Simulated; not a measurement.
The system is YbAl3.

```
Yb Al
1.0
     4.29210    0.00000    0.00000
     0.00000    4.29210    0.00000
     0.00000    0.00000    4.29210
Yb Al
1 3
Direct
  0.00000 0.00000 0.00000
  0.50000 0.00000 0.50000
  0.50000 0.50000 0.00000
  0.00000 0.50000 0.50000
```

The cell comes from a database or a generator and needn't be the stable form of this composition.

Base run:

```yaml
Program: an electronic-structure code
Functional: PBEsol
Potentials_or_basis: all-electron LAPW, scalar-relativistic
Cutoff: 193 eV
Density_cutoff: 773 eV
Basis_error_allowed: 0.002 eV/atom
k_mesh: 6 × 6 × 6
Occupations: fermi-dirac, width 0.05 eV
Spin: collinear spin, ferromagnetic start
Starting_moments: "[1.0, 0.0, 0.0, 0.0] μB"
Hubbard_terms: Yb f U = 4 eV
```

Its results: band gap on the k mesh none (metal or under the smearing width); pressure -4.0 GPa; net moment 0.00 μB per cell.

Question: The run is repeated on the same cell with these changes: hubbard terms from Yb f U = 4 eV to Yb f U = 6 eV. What comes out?

Answer: Band gap on the k mesh none (metal or under the smearing width); pressure -3.5 GPa; net moment 0.00 μB per cell.

Caveats: the magnetic state may not be the lowest; an open f shell can end in a state above the lowest; U is the effective U less J, on atomic orbitals that reach past the spheres; spin-orbit coupling is left out, which moves the levels of the heavy elements.

Not every run made on this cell is shown here.

Of two timed runs behind this (inputs of 4 atoms), the shorter took 80 s of wall time and the longer 84 s, on 4 threads of Intel Xeon Platinum 8375C (Ice Lake). Launch command: `dft run input.yaml --threads 4 --pin off --max-ram 12288MiB --backend cpu --events-out ev --progress --plain --runs-dir out`. The hosts were shared with other jobs. The program was a development build.
